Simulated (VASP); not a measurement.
## LiC (strained database structure), PBE single-point calculation: the unnamed code's output and VASP's

```yaml
crystal:
  lattice:
    - [-1.84313, 2.46137, 2.66270]
    - [1.84313, -2.46137, 2.66270]
    - [1.84313, 2.46137, -2.66270]
  atoms:
    - { symbol: Li, position: [0.73880, 0.23880, 0.50000] }
    - { symbol: Li, position: [0.26120, 0.76120, 0.50000] }
    - { symbol: C, position: [0.87286, 0.00000, 0.87286] }
    - { symbol: C, position: [0.12714, 0.00000, 0.12714] }
```

The unnamed code printed

```
SCF 1 converged in 6 iterations: F = -911.244663 eV  dr2 = 3.34e-10
  greatest PAW one-centre occupation: 1.000 electrons in one spin orbital (limit 2), on the Li atom at site 1 (counted from 0), in its partial waves of l = 0
NSCF: frozen V_eff on 9 k-points
SCF converged after 6 iterations
Free energy (F): -911.244663 eV
Harris-Foulkes:  -911.244663 eV  (|F-HF|=7.56e-10)
Internal energy: -911.244663 eV  (E = F + TS)
E sigma→0 (E₀):  -911.244663 eV
Fermi energy:    2.628623 eV
--- Per-component energies (eV) ---
  E_band       = -197.579817
  E_kinetic    = 217.410562
  E_local      = -539.965456  (includes V_loc(G=0)·N_el)
  E_nonlocal   = -9.999333
  E_hartree    = 158.914416
  E_xc         = -116.408752
  E_vxc        = -144.896490  (∫ρ·V_xc dr)
  E_paw        = -239.912599  (= ΣΔE_a)
  E_vpaw       = -37.957953  (= ΣTr[D̂ρ^β])
  E_aug_tail   = 0.000040  (compensation charges beyond the density's cutoff)
  E_ewald      = -381.283540
  E_smearing   = -0.000000  (= −TS)
  E_closure    = -0.000000  (closes the sum)
  Σ components = -911.244663   (vs F -911.244663, Δ=0.00e0)
--- Forces (eV/Å), atoms counted from 1 ---
  atom   1  Li     0.00000000     0.00000000    -0.02490019
  atom   2  Li     0.00000000     0.00000000     0.02490019
  atom   3  C      0.00000000    -0.64541869     0.00000000
  atom   4  C      0.00000000     0.64541869     0.00000000
  max |Σ_I F_I| component: 1.11e-16 eV/Å
--- Stress (GPa, compression-positive) ---
       -1.202970       0.000000       0.000000
        0.000000      -0.508563       0.000000
        0.000000       0.000000       0.168761
  P = ⅓ Tr σ = -0.5143 GPa (-5.143 kbar)
--- Band table (eV; the first three rows and the last of 95) ---
  k-point 0: bands = ["-42.4187", "-42.3757", "-11.2455", "-1.2777", "-0.8841", "0.5504", "0.5704", "4.3632", "7.3102", "8.5338", "10.3932", "11.1569"]
  k-point 1: bands = ["-42.4176", "-42.3765", "-11.2042", "-1.6889", "-0.4923", "0.3625", "0.4129", "4.6821", "6.8311", "8.7850", "10.1843", "11.2159"]
  k-point 2: bands = ["-42.4149", "-42.3783", "-11.1016", "-2.1049", "-0.4786", "-0.0174", "0.4149", "5.4158", "5.7461", "9.3701", "10.4311", "11.4616"]
  k-point 94: bands = ["-42.4052", "-42.3874", "-10.9365", "-3.0213", "-1.0968", "-0.2751", "0.1837", "7.8913", "8.6054", "8.6491", "10.0069", "12.5057"]
```

The two codes use different PAW datasets and cutoffs. VASP's cell holds 14 valence electrons and the unnamed code's 14. The unnamed code's stress includes a Pulay correction; VASP's doesn't.

What does VASP give for the same cell and level of theory?

gap between bands v and c 3.49 eV; least direct gap 3.80 eV; pressure -0.4 GPa; largest force 0.77 eV/Å.

From OUTCAR

```
k-points           NKPTS =     95   k-points in BZ     NKDIM =     95   number of bands    NBANDS=     15

   NELECT =      14.0000    total number of electrons

   dimension x,y,z NGX =    30 NGY =   30 NGZ =   30
   dimension x,y,z NGXF=    60 NGYF=   60 NGZF=   60

  energy-cutoff  :      520.00
  volume of cell :       48.32
      direct lattice vectors                 reciprocal lattice vectors
    -1.843133939  2.461367687  2.662697481     0.000000000  0.203139093  0.187779499
     1.843133939 -2.461367687  2.662697481     0.271277084  0.000000000  0.187779499
     1.843133939  2.461367687 -2.662697481     0.271277084  0.203139093  0.000000000

 k-points in reciprocal lattice and weights: KPOINTS created by Atomic Simulation Env
   0.00000000  0.00000000  0.00000000       0.002
   0.12500000 -0.00000000  0.00000000       0.008
   0.25000000 -0.00000000  0.00000000       0.008
   0.37500000 -0.00000000  0.00000000       0.008
   0.50000000 -0.00000000  0.00000000       0.004
   0.00000000  0.12500000  0.00000000       0.008
   0.12500000  0.12500000  0.00000000       0.016
   0.25000000  0.12500000  0.00000000       0.016
   ...

 E-fermi :   0.2376

 k-point     1 :       0.0000    0.0000    0.0000
  band No.  band energies     occupation
      1     -43.6113      2.00000
      2     -43.5682      2.00000
      3     -12.4347      2.00000
      4      -2.4396      2.00000
      5      -2.0506      2.00000
      6      -0.6232      2.00000
      7      -0.6037      2.00000
      8       3.1926      0.00000
      9       6.1413      0.00000
     10       7.3682      0.00000
     11       9.2219      0.00000
     12       9.9795      0.00000
     13      11.9060      0.00000
     14      12.2464      0.00000
     15      14.1790      0.00000

 k-point     2 :       0.1250   -0.0000    0.0000
  band No.  band energies     occupation
      1     -43.6098      2.00000
      2     -43.5697      2.00000
      3     -12.4113      2.00000
      4      -2.9386      2.00000
      5      -1.6713      2.00000
      6      -0.6926      2.00000
      7      -0.6613      2.00000
      8       3.5365      0.00000
      9       6.1272      0.00000
     10       7.4754      0.00000
     11       8.9818      0.00000
     12      10.0454      0.00000
     13      11.8845      0.00000
     14      12.7254      0.00000
     15      13.4410      0.00000

 k-point     3 :       0.2500   -0.0000    0.0000
  band No.  band energies     occupation
      1     -43.6054      2.00000
      2     -43.5737      2.00000
      3     -12.3531      2.00000
      4      -3.5809      2.00000
      5      -1.3128      2.00000
      6      -0.7945      2.00000
      7      -0.7936      2.00000
      8       4.3124      0.00000
      9       6.0457      0.00000
     10       7.7592      0.00000
     11       8.5440      0.00000
     12      10.4883      0.00000
     13      11.2173      0.00000
     14      13.2888      0.00000
     15      13.7560      0.00000

 k-point     4 :       0.3750   -0.0000    0.0000
  band No.  band energies     occupation
      1     -43.5993      2.00000
      2     -43.5795      2.00000
      3     -12.2925      2.00000
      4      -4.0568      2.00000
      5      -1.1650      2.00000
      6      -0.9173      2.00000
      7      -0.7834      2.00000
      8       5.0378      0.00000
      9       5.9242      0.00000
     10       8.0294      0.00000
     11       8.2684      0.00000
     12      10.6988      0.00000
     13      11.3297      0.00000
     14      12.7802      0.00000
     15      14.4878      0.00000

 k-point     5 :       0.5000   -0.0000    0.0000
  band No.  band energies     occupation
      1     -43.5954      2.00000
      2     -43.5833      2.00000
      3     -12.2667      2.00000
      4      -4.2314      2.00000
      5      -1.1505      2.00000
      6      -0.9663      2.00000
      7      -0.7401      2.00000
      8       5.3256      0.00000
      9       5.8679      0.00000
     10       8.0401      0.00000
     11       8.2604      0.00000
     12      10.7633      0.00000
     13      11.8888      0.00000
     14      12.1450      0.00000
     15      14.4639      0.00000

 k-point     6 :       0.0000    0.1250    0.0000
  band No.  band energies     occupation
      1     -43.6096      2.00000
      2     -43.5696      2.00000
      3     -12.3944      2.00000
      4      -2.5414      2.00000
      5      -2.1214      2.00000
      6      -0.7857      2.00000
      7      -0.6604      2.00000
      8       3.4446      0.00000
      9       5.8359      0.00000
     10       7.5555      0.00000
     11       9.2156      0.00000
     12       9.9524      0.00000
     13      12.3283      0.00000
     14      12.6015      0.00000
     15      13.6733      0.00000

 ...

  Total       -0.3785511     -0.0263162      0.0352603     -0.0000000      0.0000000      0.0000000
  in kB      -12.5522000     -0.8726077      1.1691811     -0.0000000      0.0000000      0.0000000
  external PRESSURE =      -4.0852089 kB  Pullay stress =       0.0000000 kB

 POSITION                                       TOTAL-FORCE (eV/Angst)
 -----------------------------------------------------------------------------------
     -0.00000      2.46137      1.27172        -0.000000      0.000000     -0.024278
      1.84313      0.00000      1.39098        -0.000000      0.000000      0.024278
      0.00000      4.29684      0.00000        -0.000000     -0.768238      0.000000
      0.00000      0.62589      0.00000         0.000000      0.768238      0.000000
 -----------------------------------------------------------------------------------
    total drift:                                0.000000      0.000000     -0.000000

  FREE ENERGIE OF THE ION-ELECTRON SYSTEM (eV)
  ---------------------------------------------------
  free  energy   TOTEN  =       -22.2516989987 eV

  energy  without entropy=      -22.2516989987  energy(sigma->0) =      -22.25169900
```

The PBE single point behind this (4 atoms in its input) took 79 s (wall time) on one MPI rank of Intel Xeon Platinum 8488C. Command: `mpirun -np 1 vasp_std`. The host was shared with other jobs.
